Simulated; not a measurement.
**Cr₂O₃: checking an input**

The cell (10 atoms) is Cr₂O₃ as an experimental structure (space group R-3c). Sizeable forces remain on the atoms, so the positions aren't those of the computed minimum. The computed pressure is over 10 GPa in size, so the cell is far from the computed equilibrium volume. Source: COD entry 9015692; the sample's temperature and pressure aren't taken into account, and it need not be the stable phase.

Level of theory: DFT, LDA, PAW, plane waves, scalar-relativistic.

```yaml
crystal:
  lattice:
    - [2.35699919, 1.36081412, 4.343]
    - [-2.35699919, 1.36081412, 4.343]
    - [0.0, -2.72162823, 4.343]
  atoms:
    - { symbol: Cr, position: [0.3458, 0.3458, 0.3458], spin: 3.0 }
    - { symbol: Cr, position: [0.1542, 0.1542, 0.1542], spin: 3.0 }
    - { symbol: Cr, position: [0.6542, 0.6542, 0.6542], spin: 3.0 }
    - { symbol: Cr, position: [0.8458, 0.8458, 0.8458], spin: 3.0 }
    - { symbol: O, position: [0.5646, 0.9354, 0.25] }
    - { symbol: O, position: [0.25, 0.5646, 0.9354] }
    - { symbol: O, position: [0.9354, 0.25, 0.5646] }
    - { symbol: O, position: [0.4354, 0.0646, 0.75] }
    - { symbol: O, position: [0.75, 0.4354, 0.0646] }
    - { symbol: O, position: [0.0646, 0.75, 0.4354] }
magnetization:
  spin_polarized: true
hamiltonian:
  xc: lda
  pseudopotentials: { kind: paw }
basis:
  ecutwfc: 420
kpoints:
  mp_grid: { grid: [4, 4, 4] }
scf:
  occupations: { method: fermi_dirac, width: 0.03 }
  lower_state_search: "off"
  maxiter: 80
output:
  forces: true
  stress: true
```

A semilocal functional without U tends to delocalise d and f electrons, and can give a metal where the real compound is an insulator. Only one magnetic start was run, with no search, so the state need not be the lowest.

Launched as:
```sh
dft run input.yaml --threads 2 --pin off --max-ram 5120MiB --backend cpu --events-out ev --progress --plain --runs-dir out
```

Machine: 2 threads of Arm Neoverse V2 (shared host).

Task: Does the program run this input?

Result: No, it refuses it: YAML parse error: error: line 29 column 3: unknown field `maxiter`, expected one of max_iter, algorithm, n_extra_bands, self_checks, convergence, lower_state_search, omitted_lower_state_checks, lower_solution_reach, mixing, occupations, eigensolver, initial_density, exx [...]

Task: What has to change?

Result: The fault: misspelt key scf.maxiter. The key is scf.max_iter. Without it the same cell converges in 12 iterations, ferromagnetic, site moments Cr1 1.62, Cr2 1.62, Cr3 1.62, Cr4 1.62 μB, total 8.36 μB per cell, no gap on the k-mesh.
